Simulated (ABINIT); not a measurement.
MgS (Niningerite) in ABINIT: the effect of target pressure

The system is MgS (Niningerite).

```
S Mg
1.0
     0.00000    2.60165    2.60165
     2.60165    0.00000    2.60165
     2.60165    2.60165    0.00000
S Mg
1 1
Direct
  0.50000 0.50000 0.50000
  0.00000 0.00000 0.00000
```

Alike in all runs:

* Program: ABINIT 10.8.3 (patched build)
* Task: relaxation of cell and atoms
* Functional: PBEsol
* Potentials or basis: JTH PAW PBE v2.0
* Cutoff: 544 eV
* k mesh: 9 × 9 × 9
* Occupations: fermi-dirac, width 0.05 eV
* Spin: no spin polarisation

Each run relaxes the cell or the atoms first.

```tsv
target pressure	relaxed volume (Å³/atom)	gap on the mesh (eV)
0 GPa	17.41	2.85
10 GPa	?	?
20 GPa	14.57	3.19
```

Task: What does the run with target pressure 10 GPa give?

Result: Relaxed volume 15.70 Å³/atom; gap on the mesh 3.06 eV.

Caveats: the PAW data sets were made with another functional, which shifts forces and pressure a little; an odd mesh through Γ misses points on the zone boundary, where band edges often lie; the volume moved by over 15 % (some runs).

Runs at the PBE level aren't shown here.

Time and hardware: 3 timed runs behind this (PBEsol cell relaxation; inputs of 2 atoms) took 56 s to 1.8 min of wall time each, on one thread of Intel Xeon Platinum 8375C (Ice Lake). Launch command: `abinit run.abi > log 2>&1`. The hosts were shared with other jobs.
